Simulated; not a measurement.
## Mg-25 NMR of the central transition in Yb4Mg3H14

Cell: a computed structure from the Materials Project (it need not be an observed phase).

```cif
data_Yb4Mg3H14
_symmetry_space_group_name_H-M 'P-62m'
_symmetry_Int_Tables_number 189
_cell_length_a 6.2001
_cell_length_b 6.2001
_cell_length_c 6.7802
_cell_angle_alpha 90.000
_cell_angle_beta 90.000
_cell_angle_gamma 120.000
loop_
_atom_site_label
_atom_site_type_symbol
_atom_site_symmetry_multiplicity
_atom_site_Wyckoff_symbol
_atom_site_fract_x
_atom_site_fract_y
_atom_site_fract_z
Yb1 Yb 2 e 0.0000 0.0000 0.7325
Yb3 Yb 2 d 0.6667 0.3333 0.5000
Mg Mg 3 f 0.4410 0.4410 0.0000
H8 H 6 i 0.3861 0.3861 0.7211
H14 H 3 g 0.7369 0.7369 0.5000
H17 H 3 f 0.7699 0.7699 0.0000
H20 H 2 c 0.6667 0.3333 0.0000
```

One atom of each set is listed.

All values are calculated (DFT, PBE, plane waves and PAW, scalar-relativistic, 420 eV cutoff, Γ-centred 5×5×4 k-points, Fermi–Dirac smearing 0.02 eV), not measured.

Mg-25 has I = 5/2 and Q = 199.4 mb (Pyykkö 2018); at 7.05 T its Larmor frequency is ν₀ = 18.4 MHz. Only the quadrupole interaction is simulated: positions count from each site's isotropic chemical shift, and shift anisotropy, dipolar and J coupling are left out.

Simulated pattern of one Mg site (static powder, Gaussian broadening 5 kHz):

(offset (kHz), height): (-96.5, 0), (-89.9, 16), (-83.4, 45), (-76.9, 49), (-70.4, 52), (-63.9, 56), (-57.3, 62), (-50.8, 70), (-44.3, 89), (-37.8, 100), (-31.2, 78), (-24.7, 69), (-18.2, 65), (-11.7, 64), (-5.2, 63), (1.4, 59), (7.9, 53), (14.4, 60), (20.9, 77), (27.4, 100), (34.0, 58), (40.5, 45), (47.0, 16), (53.5, 0)

**Question.** Which |C_Q| and η does the pattern imply?

**Answer.** The pattern spans 135 kHz before broadening and its centre of gravity is at -20.2 kHz, which fixes P_Q; the places of the horns and steps fix η. That gives P_Q = 7.88 MHz, |C_Q| = 7.69 MHz and η = 0.38. The sign of C_Q can't be read from the pattern.

The largest force is 0.3 eV/Å, so the atoms aren't at the calculated equilibrium and relaxing them would move these values.

The run behind this (21 atoms in its input) took 43 s of wall time on one thread of Arm Neoverse V2. The command was `dft run input.yaml --threads 1 --pin off --max-ram 2560MiB --backend cpu --events-out ev --progress --plain --runs-dir out`. The host was shared with other jobs. The program was a development build.
